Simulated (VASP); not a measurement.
SrFeO3 in VASP: the effect of Hubbard term

SrFeO3:

```xyz
5
Lattice="3.8288 0.0000 0.0000 0.0000 3.8288 0.0000 0.0000 0.0000 3.8288" Properties=species:S:1:pos:R:3 pbc="T T T"
Sr    0.0000    0.0000    0.0000
Fe    1.9144    1.9144    1.9144
O     1.9144    1.9144    0.0000
O     1.9144    0.0000    1.9144
O     0.0000    1.9144    1.9144
```

The cell is a database's computed one.

Alike in all runs:

* Program: VASP 6.6.1
* Task: single point
* Functional: PBEsol
* Potentials or basis: VASP PAW PBE potentials, release 64 (Sr_sv, Fe, O)
* Cutoff: 520 eV
* k mesh: 5 × 5 × 5
* Occupations: fermi-dirac, width 0.05 eV
* Spin: collinear spin, ferromagnetic start
* Starting moments: [0.0, 3.0, 0.0, 0.0, 0.0] μB
* Further INCAR settings: ALGO = Normal; EDIFF = 1e-06

| Hubbard term | pressure (GPa) | moment (μB) |
| --- | --- | --- |
| none | -6.0 | 3.10 |
| Fe d U = 2 eV | ? | ? |
| Fe d U = 3 eV | -0.3 | 4.00 |
| Fe d U = 4 eV | 0.6 | 4.05 |
| Fe d U = 5 eV | 1.7 | 4.23 |
| Fe d U = 6 eV | 2.3 | 4.35 |
| Fe d U = 8 eV | 4.3 | 4.97 |

**Question.** What does the run with Hubbard term Fe d U = 2 eV give?

**Answer.** Pressure -2.2 GPa; moment 3.77 μB.

Worked out: A parabola through the other rows of the pressure, of slope 1.62 GPa per eV there, gives -2.3 GPa, against the run's -2.2. A parabola through the other rows of the moment, of slope 0.228 μB per eV there, gives 3.61 μB, against the run's 3.77.

Caveats: the PAW data sets were made with another functional, which shifts forces and pressure a little; a cell with one magnetic atom can't hold antiferromagnetic order, which such compounds often take.

Wall time of the runs with 5 atoms in the input: PBEsol single point, 17 s; PBEsol+U single point (6 runs), 17 to 28 s each. They ran on one MPI rank of Intel Xeon 6975P-C (Granite Rapids). Launch command: `mpirun -np 1 vasp_std > vasp.out`. The times give a sense of scale, and aren't a controlled comparison. The hosts were shared, so the times are rough.
